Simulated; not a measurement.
Runs of the program on EuFe2As2. The structure is orthorhombic, space group Fmmm (No. 69). Conventional cell: a = 5.498 Å, b = 5.555 Å, c = 12.059 Å, α = 90.00°, β = 90.00°, γ = 90.00°. Eu (site symmetry mmm) has 8 As at 3.21 to 3.23 Å and 8 Fe at 3.59 Å as nearest neighbours. Around As (site symmetry mm2) lie 4 Fe at 2.38 Å. Fe (site symmetry 222) has 4 As at 2.38 Å as nearest neighbours.

```csv
task,level,cell,smearing,points for each segment of the path,gap on the mesh (eV),pressure (GPa),moment (μB),relaxed volume (Å³/atom),largest force (eV/Å)
band structure,BLYP,as given,fermi-dirac 0.05 eV,14,none,(c),(b),-,0.68
relaxation of cell and atoms,BLYP,relaxed,fermi-dirac 0.05 eV,-,none,0.0,6.80,(a),-
relaxation of cell and atoms,revPBE,relaxed,fermi-dirac 0.05 eV,-,-,0.0,11.77,18.50,-
single point,PBE,as given,gaussian 0.012 eV,-,none,-6.0,8.39,-,0.78
```

Alike in all rows: potentials or basis built-in PAW; spin collinear, ferromagnetic start; k mesh 7 × 7 × 7; cutoff (eV) 420.

Question: Fill in the values left out.

Answer: (a) 18.59; (b) 8.25; (c) -0.2.

Caveats: spin-orbit coupling is left out, which moves the levels of the heavy elements; without U or exact exchange the f levels are misplaced, which can close gaps and shift moments and volumes; only a ferromagnetic start was run, and an antiferromagnetic order may lie lower in energy; the PAW data sets come from PBE, with cores solved anew for the run's functional, which leaves a small shift of forces and pressure (some runs); the plane-wave basis is chosen anew once the cell has moved, so the energies of steps on either side of that aren't comparable (some runs).

A k mesh can miss the band edges, and the runs leave out spin-orbit coupling on As, Eu.

A gap of «none» marks a metal or a gap under the smearing width.

Wall time of the runs with 5 atoms in the input: BLYP band structure, 46 s; PBE single point, 77 s; revPBE cell relaxation, 2 min; BLYP cell relaxation, 2.5 min. They ran on 2 threads of Intel Xeon 6975P-C (Granite Rapids). Launch command: `dft run input.yaml --threads 2 --pin off --max-ram 5632MiB --backend cpu --events-out ev --progress --plain --runs-dir out`. Each time covers all that its run computed. The hosts were shared with other jobs. The program was a development build.
